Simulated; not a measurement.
# AlPt (P2_13): equation of state

The task here is to estimate one member of a computed series from the others.

Computed with an electronic-structure code (DFT PBE, scalar-relativistic, plane waves, PAW, unless a step's input says otherwise).

### Starting point

Symmetry: P2_13, No. 198, cubic system. Conventional cell: a = 4.916 Å, b = 4.916 Å, c = 4.916 Å, α = 90.00°, β = 90.00°, γ = 90.00°. Al (site symmetry 3) has 7 Pt at 2.62 to 2.65 Å as nearest neighbours. Pt (site symmetry 3) is surrounded by 7 Al at 2.62 to 2.65 Å.

Coordinates:

```cif
data_structure
_symmetry_space_group_name_H-M 'P 1'
_symmetry_Int_Tables_number 1
_cell_length_a 4.9161
_cell_length_b 4.9161
_cell_length_c 4.9161
_cell_angle_alpha 90.000
_cell_angle_beta 90.000
_cell_angle_gamma 90.000
_cell_volume 118.81
loop_
_atom_site_label
_atom_site_type_symbol
_atom_site_fract_x
_atom_site_fract_y
_atom_site_fract_z
_atom_site_occupancy
Al1 Al 0.84404 0.84404 0.84404 1
Al2 Al 0.65596 0.15596 0.34404 1
Al3 Al 0.34404 0.65596 0.15596 1
Al4 Al 0.15596 0.34404 0.65596 1
Pt1 Pt 0.15483 0.15483 0.15483 1
Pt2 Pt 0.34517 0.84517 0.65483 1
Pt3 Pt 0.65483 0.34517 0.84517 1
Pt4 Pt 0.84517 0.65483 0.34517 1
```

An earlier run at PBE left this cell at 14.851 Å³/atom and 0.01 GPa (8×8×8 mesh).

Volume factors to run: 0.980, 1.020, 0.960, 1.040.

Set-up of the first run:

Contents of input.yaml:

```yaml
crystal:
  lattice:
    - [4.8830622344, 0.0, 0.0]
    - [0.0, 4.8830622344, 0.0]
    - [0.0, 0.0, 4.8830622344]
  atoms:
    - { symbol: Al, position: [0.8440394562, 0.8440394562, 0.8440394562] }
    - { symbol: Al, position: [0.6559605438, 0.1559605438, 0.3440394562] }
    - { symbol: Al, position: [0.3440394562, 0.6559605438, 0.1559605438] }
    - { symbol: Al, position: [0.1559605438, 0.3440394562, 0.6559605438] }
    - { symbol: Pt, position: [0.1548328676, 0.1548328676, 0.1548328676] }
    - { symbol: Pt, position: [0.3451671324, 0.8451671324, 0.6548328676] }
    - { symbol: Pt, position: [0.6548328676, 0.3451671324, 0.8451671324] }
    - { symbol: Pt, position: [0.8451671324, 0.6548328676, 0.3451671324] }
basis:
  ecutwfc: 420
  ecutrho_ratio: 4
kpoints:
  mp_grid: { grid: [8, 8, 8] }
hamiltonian:
  xc: pbe
scf:
  occupations: { method: gaussian, width: 0.05 }
output:
  forces: true
  stress: true
  eigenvalues: true
relax:
  f_tol: 0.01
  max_steps: 40
```

Started as:

```console
> dft run input.yaml --threads 2 --pin off --max-ram 5120MiB --backend cpu --events-out ev --progress --plain --runs-dir out
```

Steps of the session up to this table: At 0.980 of the relaxed volume; Scaling the volume by 1.020; At 0.960 of the relaxed volume; Volume × 1.040.

One of the session's tables, all rows but one given; the rest of the session is left out.

```
volume (Å³/atom)  energy (meV/atom)  pressure (GPa)
          14.257              14.78            8.31
          14.554                  ?               ?
          14.851               0.00            0.01
          15.148               3.30           -3.48
          15.445              12.66           -6.57
```

Q: Estimate the row for volume (Å³/atom) = 14.554 from the others.

Worked estimate for «energy (meV/atom)». A straight line through the neighbours (14.257, 14.78) and (14.851, 0.00) gives 14.78 + (0.00 − 14.78) × (14.554 − 14.257) / (14.851 − 14.257) = 7.39; a parabola fitted to 3 rows on both sides gives 3.83.

**Answer.** energy (meV/atom): 3.55; pressure (GPa): 3.92. In «energy (meV/atom)» the line misses by +3.84 and the parabola by +0.28.

volume (Å³/atom), energy (meV/atom) and a bar:
```
    14.26       14.8 ##############################
    14.55        3.5 #######
    14.85        0.0 
    15.15        3.3 #######
    15.45       12.7 ##########################
```

Caveats from the session: Spin–orbit coupling is left out, though the cell holds Pt; in elements this heavy it can shift levels and gaps by tenths of an eV. Warnings in the runs' records: stress scf threshold loose.

Wall times with 8 atoms in the input, where recorded: PBE relaxation (4 runs), 41 to 51 s each; PBE single point, 5.8 min. They ran on 2 threads of AMD EPYC (Zen 3). This isn't a like-for-like benchmark. The hosts were shared, and the program was a development build.
